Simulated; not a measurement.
LaSb: frozen-core PAW against all-electron methods

```xyz
2
Lattice="0.0000 3.2450 3.2450 3.2450 0.0000 3.2450 3.2450 3.2450 0.0000" Properties=species:S:1:pos:R:3 pbc="T T T"
La    0.0000    0.0000    0.0000
Sb    3.2450    3.2450    3.2450
```

Atom numbers follow the list: La1, Sb2.

The cell is COD entry 1537613, as deposited and not checked against the literature; nothing was relaxed.

No spin–orbit coupling, which matters for the heavy atoms here.

Levels of theory: DFT, PBE, PAW with the program's default frozen-core files, scalar-relativistic; DFT, PBE, all-electron LAPW, scalar-relativistic.

For PAW: a Γ-centred 10×10×10 k mesh, Fermi–Dirac smearing of 0.05 eV, cutoff 420 eV, no spin polarisation. LAPW targets a basis error of 1 meV/atom. The runs share mesh, smearing and spin set-up. Plane-wave (PAW) pressures include the program's estimate of the Pulay term.

Stress and pressure are positive in compression.

Levels count from the Fermi level.

PAW results:

```json
{"quantity": "pressure (GPa)", "PAW": "1.50"}
{"quantity": "highest filled level at W (eV)", "PAW": "-1.386"}
{"quantity": "lowest empty level at W (eV)", "PAW": "1.701"}
{"quantity": "highest filled level at X (eV)", "PAW": "-0.247"}
{"quantity": "lowest empty level at X (eV)", "PAW": "2.089"}
{"quantity": "highest filled level at L (eV)", "PAW": "-1.641"}
{"quantity": "lowest empty level at L (eV)", "PAW": "1.805"}
```

What does all-electron LAPW give for the same quantities?


| quantity | LAPW |
| --- | --- |
| pressure (GPa) | 1.52 |
| highest filled level at W (eV) | -1.387 |
| lowest empty level at W (eV) | 1.710 |
| highest filled level at X (eV) | -0.249 |
| lowest empty level at X (eV) | 2.106 |
| highest filled level at L (eV) | -1.643 |
| lowest empty level at L (eV) | 1.818 |

Timing: of two timed runs behind this (inputs of 2 atoms), the shorter took 22 s of wall time and the longer 23 s, on one thread (processor not recorded). The program was a development build.
